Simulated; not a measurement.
# Hf (P6_3/mmc): further runs

One crystal, Hf, is run at these levels: PBEsol; tasks: band structure.

All numbers are computed with an electronic-structure code; they aren't measurements. Logs are shortened: lines on timing, memory, paths and dates and some standing lists are left out, and cuts for length are marked.

## 1. Starting point

The structure is hexagonal, space group P6_3/mmc (No. 194). The conventional cell has a = 3.197 Å, b = 3.197 Å, c = 5.058 Å, α = 90.00°, β = 90.00°, γ = 120.00°. Hf (site symmetry -6m2) has 12 Hf at 3.13 to 3.20 Å as nearest neighbours.

## 2. Band structure, PBEsol

File input.yaml:

```yaml
crystal:
  lattice:
    - [3.1967, 0.0, 0.0]
    - [-1.59835, 2.7684234083, 0.0]
    - [0.0, 0.0, 5.0578]
  atoms:
    - { symbol: Hf, position: [0.6666666667, 0.3333333333, 0.75] }
    - { symbol: Hf, position: [0.3333333333, 0.6666666667, 0.25] }
hamiltonian:
  xc: pbesol
  pseudopotentials: { kind: paw }
kpoints:
  mp_grid: { grid: [10, 10, 5] }
  band_path:
    path:
      - [[0.0, 0.0, 0.0], [0.5, 0.0, 0.0], [0.3333333333, 0.3333333333, 0.0], [0.0, 0.0, 0.0], [0.0, 0.0, 0.5], [0.5, 0.0, 0.5], [0.3333333333, 0.3333333333, 0.5], [0.0, 0.0, 0.5]]
      - [[0.5, 0.0, 0.5], [0.5, 0.0, 0.0]]
      - [[0.3333333333, 0.3333333333, 0.0], [0.3333333333, 0.3333333333, 0.5]]
    npoints: 14
scf:
  occupations: { method: fermi_dirac, width: 0.05 }
  n_extra_bands: 6
output:
  forces: true
  stress: true
  eigenvalues: true
  fatbands: true
```

Potentials or basis: built-in PAW.

Launch:

```bash
> dft run input.yaml --threads 2 --pin off --max-ram 5632MiB --backend cpu --events-out ev --progress --plain --runs-dir out
```

The program printed:

```text
Warning: RAYON_NUM_THREADS=2 ignored (pool sized by the plan → 2); use --threads N
scf.n_extra_bands = 6 over 26 filled bands (N_el = 52.0): the run solves 32 bands
Engine: dft, x86_64-unknown-linux-gnu
Pseudopotentials: kind: paw
Pseudopotential: Hf, paw, valence charge 26, recommended cutoff 420 eV (normal), Hf.paw
Functional definition: PBEsol
  exchange = pbesol_x
  correlation = pbesol_c
Crystal: 2 atoms, lattice volume = 44.761 Å³
Basis set: ecut = 420 eV, 881 PW (Γ), exchange–correlation on 48×48×72 points (8 copies of the dense FFT grid, shifted against one another)
Bands: 32, of which v1, the nominal top of the filled ones, is band 26 counted from 1 (25 counted from 0)
Symmetry: 24 space group operations
Space group: P63/mmc (ITA 194), of the structure as read, at distance tolerance 3.6e-5 Å
k-points: 42 of 500
Non-local potential: Hf, projectors of the file, l = 0: 3, l = 1: 2, l = 2: 2, l = 3: 3
PAW form: soft (Blöchl's): semilocal exchange-correlation on the pseudo side does not see the compensation charge
PAW frozen core: Hf, regenerated for the run's functional, and the local potential with it (the file was generated under x = pbe(κ = 0.804, μ = 0.2195149727645171), c = pbe(β = 0.06672455060314922))
PAW one-centre angular grid: Hf, 590 points (default); XC on 64 Gauss nodes
Initial density: superposition of atomic densities (neutral atoms: chi_scale 0, normalization atom), corrected by the library's trained network
Initial wavefunctions: pseudopotential atomic-orbital guess
Functional: x = pbesol(κ = 0.804, μ = 0.12345679012345678), c = pbesol(β = 0.046)
SCF iter   1: F=—  HF=-31196.037117 eV  |F-HF|=—  |Δ(HF+E_count)|=         —  Δρ=2.94e-3  dr2=1.58e-3  ethr=1.77e-3  ⟨swp⟩=4.8  Hψ=4482  notcnv=0
preconditioner: auto → Kerker (q_TF=auto, 2.797 Å⁻¹)  [metal: Δε(μ)=0.138 eV  Ē_g=17.506 eV  σ=0.050 eV  W_gap=0.45  n_scr=22 (ndim 8)  ℏωp=38.5 eV  f_vac=0.000  D(μ)=1.26/eV (n_scr^D=2)]
SCF iter   2: F=—  HF=-31196.037554 eV  |F-HF|=—  |Δ(HF+E_count)|=   4.38e-4  Δρ=1.71e-3  dr2=5.04e-4  ethr=3.04e-6  ⟨swp⟩=2.1  Hψ=2662  notcnv=0
SCF iter   3: F=—  HF=-31196.037769 eV  |F-HF|=—  |Δ(HF+E_count)|=   2.15e-4  Δρ=5.94e-4  dr2=1.03e-4  ethr=9.70e-7  ⟨swp⟩=2.2  Hψ=2204  notcnv=0
SCF iter   4: F=—  HF=-31196.037746 eV  |F-HF|=—  |Δ(HF+E_count)|=   2.29e-5  Δρ=1.46e-4  dr2=6.97e-6  ethr=1.98e-7  ⟨swp⟩=2.0  Hψ=2407  notcnv=0  defer=1
SCF iter   5: F=—  HF=-31196.037758 eV  |F-HF|=—  |Δ(HF+E_count)|=   1.19e-5  Δρ=2.65e-5  dr2=2.12e-7  ethr=1.34e-8  ⟨swp⟩=2.1  Hψ=2428  notcnv=0  defer=1
SCF iter   6: F=-31196.037758 eV  HF=-31196.037758 eV  |F-HF|=4.14e-8  |Δ(HF+E_count)|=   6.50e-8  Δρ=1.41e-5  dr2=5.84e-8  ethr=1.92e-10  ⟨swp⟩=6.2  Hψ=6143  notcnv=0
SCF 1 converged in 6 iterations: F = -31196.037758 eV  dr2 = 5.84e-8
NSCF: frozen V_eff on 129 k-points
SCF converged after 6 iterations
Free energy (F): -31196.037758 eV
Harris-Foulkes:  -31196.037758 eV  (|F-HF|=4.14e-8)
Internal energy: -31196.026811 eV  (E = F + TS)
E sigma→0 (E₀):  -31196.032284 eV
Entropy (-TS):   -0.010947 eV (-5.473 meV/atom)
Fermi energy:    19.721783 eV
--- Per-component energies (eV) ---
  E_band       = 64.965035
  E_kinetic    = 848.512960
  E_local      = -10157.553628  (includes V_loc(G=0)·N_el)
  E_nonlocal   = -2477.490384
  E_hartree    = 4772.532699
  E_xc         = -595.241344
  E_vxc        = -531.567655  (∫ρ·V_xc dr)
  E_paw        = -13614.569066  (= ΣΔE_a)
  E_vpaw       = 2838.019284  (= ΣTr[D̂ρ^β])
  E_aug_tail   = -0.000003  (compensation charges beyond the density's cutoff)
  E_ewald      = -9974.720229
  E_core_change = 2.502183  (= ΣΔE_core)
  E_smearing   = -0.010947  (= −TS)
  E_closure    = -0.000000  (closes the sum)
  Σ components = -31196.037758   (vs F -31196.037758, Δ=0.00e0)
--- Forces (eV/Å), atoms counted from 1 ---
  atom   1  Hf     0.00000000     0.00000000     0.00000000
  atom   2  Hf     0.00000000    -0.00000000    -0.00000000
  max |Σ_I F_I| component: 7.40e-17 eV/Å
--- Stress (GPa, compression-positive) ---
       -3.775613       0.000000      -0.000000
       -0.000000      -3.775613      -0.000000
       -0.000000      -0.000000      -4.206454
  P = ⅓ Tr σ = -3.9192 GPa (-39.192 kbar)
--- Band table (eV; the first three rows and the last of 42) ---
  k-point 0: bands = ["-42.1433", "-42.0717", "-11.2885", "-10.5408", "-10.5408", "-10.4146", "-10.4115", "-10.4115", "7.8810", "7.9161", "7.9161", "7.9169", "7.9169", "7.9171", "7.9241", "7.9285", "7.9285", "7.9361", "7.9552", "7.9552", "7.9988", "8.0024", "12.3541", "16.0157", "20.3988", "20.8932", "20.8932", "21.1716", "21.7130", "21.7130", "22.3459", "22.3459"]
  k-point 1: bands = ["-42.1365", "-42.0786", "-11.2102", "-10.5285", "-10.5285", "-10.5037", "-10.4239", "-10.4239", "7.8826", "7.9027", "7.9027", "7.9152", "7.9185", "7.9185", "7.9211", "7.9355", "7.9355", "7.9387", "7.9607", "7.9607", "7.9991", "8.0020", "12.7179", "15.8024", "19.9661", "20.7312", "20.7312", "20.8647", "21.4358", "21.4358", "22.8969", "22.8969"]
  k-point 2: bands = ["-42.1187", "-42.0966", "-11.0003", "-10.7308", "-10.4964", "-10.4964", "-10.4564", "-10.4564", "7.8889", "7.8984", "7.8984", "7.9007", "7.9047", "7.9047", "7.9297", "7.9370", "7.9531", "7.9531", "7.9625", "7.9625", "8.0000", "8.0011", "13.7043", "14.9507", "19.7074", "20.1866", "20.6796", "20.6796", "20.9562", "20.9562", "23.9816", "23.9816"]
  k-point 41: bands = ["-42.0691", "-42.0663", "-11.0871", "-11.0750", "-10.8872", "-10.8084", "-10.5767", "-10.5526", "7.9043", "7.9115", "7.9144", "7.9188", "7.9221", "7.9248", "7.9340", "7.9356", "7.9369", "7.9380", "7.9401", "7.9445", "7.9799", "7.9801", "17.5927", "17.6623", "18.4818", "18.6450", "19.4493", "19.6967", "21.8291", "22.6994", "24.8235", "25.1631"]
```

It took 9.1 s on 2 threads of Intel Xeon at 2.50GHz (Skylake/Cascade Lake), shared host; peak memory 0.38 GiB.

What came out:

* Free energy: -31196.0378 eV
* Pressure: -3.9 GPa
* Band gap on the k mesh: none (metal or under the smearing width)

Levels at the corners of the path, in eV from the Fermi level:
```tsv
point	band 24	band 25	band 26	band 27	band 28	band 29
Γ	-3.71	0.68	1.17	1.17	1.45	1.99
M	-2.74	-2.22	-0.78	0.78	0.87	1.67
K	-1.79	-1.79	-1.42	0.37	0.37	2.04
Γ	-3.71	0.68	1.17	1.17	1.45	1.99
A	-5.39	0.16	0.16	1.06	1.06	1.06
L	-3.40	-0.98	-0.98	1.21	1.21	2.64
H	-1.76	-1.44	-1.44	-0.17	-0.17	2.52
A	-5.39	0.16	0.16	1.06	1.06	1.06
L	-3.40	-0.98	-0.98	1.21	1.21	2.64
M	-2.74	-2.22	-0.78	0.78	0.87	1.67
K	-1.79	-1.79	-1.42	0.37	0.37	2.04
H	-1.76	-1.44	-1.44	-0.17	-0.17	2.52
```

Caveat: spin-orbit coupling is left out, which moves the levels of the heavy elements; the PAW data sets come from PBE, with cores solved anew for the run's functional, which leaves a small shift of forces and pressure.

## 3. Band structure, PBEsol

input.yaml: that of step 2 with these lines changed.

```diff
@@ -10,3 +10,3 @@
   xc: pbesol
-  pseudopotentials: { kind: paw }
+  pseudopotentials: { kind: paw, source: jth, xc_functional: pbe }
 kpoints:
@@ -26,2 +26,6 @@
   eigenvalues: true
-  fatbands: true
+  fatbands: false
+  write_density: true
+  write_potential: true
+  elf: true
+  volumetric_format: npy
```

Potentials or basis: JTH PAW.

Launch:

```bash
> dft run input.yaml --threads 2 --pin off --max-ram 5632MiB --backend cpu --events-out ev --progress --plain --runs-dir out
```

Run time: 14 s. Hardware: 2 threads of Intel Xeon at 2.50GHz (Skylake/Cascade Lake), shared host; peak memory 0.61 GiB.

The run converged. Its results:

| Quantity | Value |
| --- | --- |
| Free energy | -18700.1494 eV |
| Pressure | -3.9 GPa |
| Band gap on the k mesh | none (metal or under the smearing width) |

Stress tensor (GPa, compression positive):
```
-3.69  0.00  0.00
 0.00 -3.69  0.00
 0.00  0.00 -4.21
```

Levels at the corners of the path, in eV from the Fermi level:
```csv
point,band 9,band 10,band 11,band 12,band 13,band 14,band 15,band 16
Γ,-7.38,-3.71,0.66,1.19,1.19,1.46,2.01,2.01
M,-3.35,-2.74,-2.22,-0.78,0.79,0.88,1.68,5.91
K,-2.12,-1.78,-1.78,-1.42,0.37,0.37,2.05,5.22
Γ,-7.38,-3.71,0.66,1.19,1.19,1.46,2.01,2.01
A,-5.40,-5.40,0.16,0.16,1.07,1.07,1.07,1.07
L,-3.40,-3.40,-0.97,-0.97,1.19,1.19,2.65,2.65
H,-1.77,-1.77,-1.45,-1.45,-0.18,-0.18,2.52,2.52
A,-5.40,-5.40,0.16,0.16,1.07,1.07,1.07,1.07
L,-3.40,-3.40,-0.97,-0.97,1.19,1.19,2.65,2.65
M,-3.35,-2.74,-2.22,-0.78,0.79,0.88,1.68,5.91
K,-2.12,-1.78,-1.78,-1.42,0.37,0.37,2.05,5.22
H,-1.77,-1.77,-1.45,-1.45,-0.18,-0.18,2.52,2.52
```

Caveat: spin-orbit coupling is left out, which moves the levels of the heavy elements.

[end of part 1 of 2]
